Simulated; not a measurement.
## Replacing Th by Ca in ThPb3

```yaml
crystal:
  lattice:
    - [4.82623, 0.00000, 0.00000]
    - [0.00000, 4.82623, 0.00000]
    - [0.00000, 0.00000, 4.82623]
  atoms:
    - { symbol: Th, position: [0.00000, 0.00000, 0.00000] }
    - { symbol: Pb, position: [0.00000, 0.50000, 0.50000] }
    - { symbol: Pb, position: [0.50000, 0.00000, 0.50000] }
    - { symbol: Pb, position: [0.50000, 0.50000, 0.00000] }
```

All energies were calculated with an electronic-structure code (PBEsol; 420 eV; 7×7×7 Γ-centred mesh; fermi-dirac occupations of width 0.100 eV). Spin: none. Single points at fixed atoms.

Now every Th is replaced by Ca on the same fractional sites, and the cell goes from 28.10 to 28.53 Å³ an atom (a = 4.850 Å, b = 4.850 Å, c = 4.850 Å, α = 90.00°, β = 90.00°, γ = 90.00°; 7×7×7 Γ-centred mesh, gaussian occupations of width 0.298 eV).

Question: What changes?

Answer: The runs give:

```csv
quantity,ThPb3,CaPb3
pressure (GPa),0.3,0.4
formation energy (eV/atom),-0.276,-0.352
```

Mean Bader charges in e: Th +1.34 becomes Ca +1.24; Pb -0.45 → -0.41. Ca is less electronegative than Th (Pauling 1.00 against 1.30); its site ends 0.10 e more negative, though valence and size count here beside electronegativity; the Pb atoms balance it. Neither shows a clear gap on its mesh.

Origins: ThPb3, a known structure type with other elements put in, at an estimated volume; CaPb3, a database entry at a slightly scaled volume. An invented cell need not be a known compound.

Caveats: atoms and cells are not relaxed; wide smearing; pressure is positive in compression; a dash marks a value that doesn't apply or isn't given.

Cost: of two timed runs behind this (inputs of 4 atoms), the shorter took 17 s of wall time and the longer 24 s, on one thread (processor not recorded). The program was a development build.
